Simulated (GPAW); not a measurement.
The system is BiTeBr.

```
Bi Te Br
1.0
     4.30963    0.00000    0.00000
    -2.15481    3.73224    0.00000
     0.00000    0.00000    6.80777
Bi Te Br
1 1 1
Cartesian
  0.0000 0.0000 0.0419
  0.0000 2.4882 1.7764
  2.1548 1.2441 4.9896
```

The cell is a database's computed one.

| Quantity | Value |
| --- | --- |
| Program | GPAW 26.7.0 |
| Task | relaxation of cell and atoms |
| Functional | PBEsol |
| Potentials or basis | PAW data sets generated in the run's folder for this functional |
| Cutoff | 600 eV |
| Basis | pw |
| k mesh | 5 × 5 × 3 |
| Occupations | fermi-dirac, width 0.05 eV |
| Spin | no spin polarisation |

At the start: pressure -1.1 GPa; volume 36.50 Å³/atom.

Task: Where does the relaxation end?

Result: Over 15 steps the energy falls by 6.5 meV/atom and the volume is 34.11 Å³/atom (-6.6 %); space group P3m1 (No. 156, to 0.05 Å).

Step by step:
```
step  energy change (eV)  largest force (eV/Å)  pressure (GPa)  volume (Å³)
   1              0.0000                0.1043           -1.14       109.50
   2             -0.0029                0.0658           -0.97       109.09
   3             -0.0094                0.1412           -0.08       107.02
   4             -0.0099                0.1289           -0.08       106.92
   5             -0.0117                0.1007           -0.05       106.04
   6             -0.0120                0.0991           -0.05       105.92
   7             -0.0150                0.0886           -0.02       104.08
   8             -0.0157                0.0327           -0.01       103.71
   9             -0.0160                0.0228            0.00       103.62
  10             -0.0163                0.0474            0.00       103.57
  11             -0.0170                0.0955            0.01       103.33
  12             -0.0180                0.1188            0.02       102.89
  13             -0.0189                0.0908            0.02       102.43
  14             -0.0194                0.0356            0.00       102.32
  15             -0.0194                0.0033            0.00       102.32
```

Final structure:
```xyz
3
Lattice="4.2638 0.0000 0.0000 -2.1319 3.6926 0.0000 0.0000 0.0000 6.4987" Properties=species:S:1:pos:R:3 pbc="T T T"
Bi    0.0000    0.0000    0.0440
Te    0.0000    2.4617    1.7765
Br    2.1319    1.2309    4.6782
```

Caveat: the real-space grid changes only in steps as the cell moves; this functional lacks dispersion, which binds the layers, so the pressure and a relaxed spacing across them are unreliable.

Timing: a run of the PBEsol cell relaxation behind this (3 atoms in its input) took 2.4 min of wall time on one thread of Intel Xeon 6975P-C (Granite Rapids). The host was shared with other jobs, which can slow a run.
